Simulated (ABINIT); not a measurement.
A run of ABINIT 10.8.3 (patched build) is set up as follows.

Contents of run.abi:

```
# Datasets: one volume each
ndtset 7
scalecart1 3*0.9795861087
scalecart2 3*0.9864848297
scalecart3 3*0.9932883884
scalecart4 3*1.0000000000
scalecart5 3*1.0066227096
scalecart6 3*1.0131594038
scalecart7 3*1.0196128224

# Pseudopotentials
pp_dirpath "./"
pseudos "Si.upf, C.upf"

# Structure
acell 3.0815713524 3.0815713524 3.0815713524 Angstrom
rprim
     0.0000000000     0.7071067812     0.7071067812
     0.7071067812     0.0000000000     0.7071067812
     0.7071067812     0.7071067812     0.0000000000
ntypat 2
znucl 14 6
natom 2
typat 1 2
xred
     0.0000000000     0.0000000000     0.0000000000
     0.7500000000     0.7500000000     0.7500000000

# Plane-wave basis
ecut 1333.357926 eV

# k points
kptopt 1
ngkpt 10 10 10
nshiftk 1
shiftk 0.0 0.0 0.0

# Exchange and correlation
ixc -497498
usekden 1
nc_xccc_gspace 1
boxcutmin 3.0

# Bands and occupations
nband 8
occopt 3
tsmear 0.05 eV

# SCF cycle
nstep 100
tolvrs 1.0e-9

# Output
iomode 3
prtwf 0
prtden 0
prteig 0
prtebands 0
enunit 2
```

Potentials or basis: PseudoDojo NC SR PBE v0.4.1 standard.

Launch:

```sh
$ mpirun --bind-to none -np 4 abinit run.abi > log 2>&1
```

Estimate the bulk modulus.

216 GPa (rough).

What does it give for the equilibrium volume?

10.51 Å³/atom (rough: see the caveat).

Energy against volume, from the lowest point:
| volume (Å³/atom) | energy (meV/atom) |
| --- | --- |
| 9.725 | 45.18 |
| 9.932 | 23.73 |
| 10.139 | 9.47 |
| 10.346 | 1.77 |
| 10.553 | 0.00 |
| 10.760 | 3.63 |
| 10.967 | 12.16 |

Caveat: a meta-GGA on potentials with a model core is unreliable; a meta-GGA on norm-conserving files made for a GGA shifts volumes by about 1 %; pressures at fixed basis lie under the slope of the energies; the potentials were made for another functional, which shifts forces and pressure; the fit is rough or its minimum lies at the end of the range.

Time and hardware: the r2SCAN equation of state behind this (2 atoms in its input) took 12 min of wall time on 4 MPI ranks of Intel Xeon Platinum 8175M (Skylake/Cascade Lake). The host was shared, so the time is rough.
